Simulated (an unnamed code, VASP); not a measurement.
Given: the input of a run of the unnamed code on AlNi3.

The input input.yaml:

```yaml
crystal:
  lattice:
    - [3.4511354705, 0.0, 0.0]
    - [0.0, 3.4511354705, 0.0]
    - [0.0, 0.0, 3.4511354705]
  atoms:
    - { symbol: Ni, position: [0.5, 0.5, 0.0], spin: 1.0 }
    - { symbol: Ni, position: [0.5, 0.0, 0.5], spin: 1.0 }
    - { symbol: Ni, position: [0.0, 0.5, 0.5], spin: 1.0 }
    - { symbol: Al, position: [0.0, 0.0, 0.0] }
hamiltonian:
  xc: lda
  pseudopotentials: { kind: paw }
magnetization:
  spin_polarized: true
kpoints:
  mp_grid: { grid: [8, 8, 8] }
scf:
  occupations: { method: fermi_dirac, width: 0.05 }
output:
  forces: true
  stress: true
  eigenvalues: true
```

Potentials or basis: unnamed-code PAW.

Run with:

```bash
$ dft run input.yaml --threads 1 --pin off --max-ram 3584MiB --backend cpu --events-out ev --progress --plain --runs-dir out
```

Problem. Set up the same calculation for VASP 6.6.1. Potentials there: VASP PAW LDA potentials, release 64 (Ni, Al).

Solution. As run (the cutoff follows the program's own potentials):

INCAR

```
SYSTEM = AlNi3
  PREC = Accurate
  ENCUT = 520
  EDIFF = 1E-7
  ISMEAR = -1
  SIGMA = 0.05
  LREAL = .FALSE.
  LASPH = .TRUE.
  NELM = 150
  ALGO = Normal
  ISIF = 2
  LWAVE = .FALSE.
  LCHARG = .TRUE.
  ISPIN = 2
  MAGMOM = 1 1 1 0
  LORBIT = 11
  LMAXMIX = 4
  GGA = CA
  LELF = .TRUE.
  LVHAR = .TRUE.
  NBANDS = 28
```

File KPOINTS:

```
regular mesh
0
G
  8 8 8
  0 0 0
```

Contents of POSCAR:

```
AlNi3
1.0
    3.4511354705      0.0000000000      0.0000000000
    0.0000000000      3.4511354705      0.0000000000
    0.0000000000      0.0000000000      3.4511354705
Ni Al
3 1
Direct
    0.5000000000      0.5000000000      0.0000000000
    0.5000000000      0.0000000000      0.5000000000
    0.0000000000      0.5000000000      0.5000000000
    0.0000000000      0.0000000000      0.0000000000
```

Potentials or basis: VASP PAW LDA potentials, release 64 (Ni, Al).

The run is started by

```sh
$ cat potpaw_LDA.64/Ni/POTCAR potpaw_LDA.64/Al/POTCAR > POTCAR
$ mpirun -np 1 vasp_std > vasp.out
```

Both were run:

|  | VASP | unnamed code | unnamed code less VASP |
| --- | --- | --- | --- |
| gap on the k mesh at the Fermi level (eV) | none | none | - |
| pressure (GPa) | 6.2 | 6.0 | -0.21 |
| net moment per atom (μB) | 0.04 | 0.09 | +0.046 |
| size of the moment on the site where the two differ most (μB) | 0.06 | 0.13 | +0.069 |

Site moments also hang on the region over which each program counts them. A gap of «none» marks a metal or a gap that the smearing closes. The two sets of potentials don't hold the same shells in valence.

Caveats: the PAW data sets come from PBE, with cores solved anew for the run's functional, which leaves a small shift of forces and pressure (unnamed code).

How long it took:

- unnamed code: 17 s of wall time on 2 threads of an Intel Xeon at 2.5 GHz (Skylake/Cascade Lake), started by `dft run input.yaml --threads 2 --pin off --max-ram 5632MiB --backend cpu --events-out ev --progress --plain --runs-dir out`.

Each time is that of a single run on a shared host, so it is rough. A time includes anything else that the run computed. The unnamed code was a development build. These times show the scale of the cost.
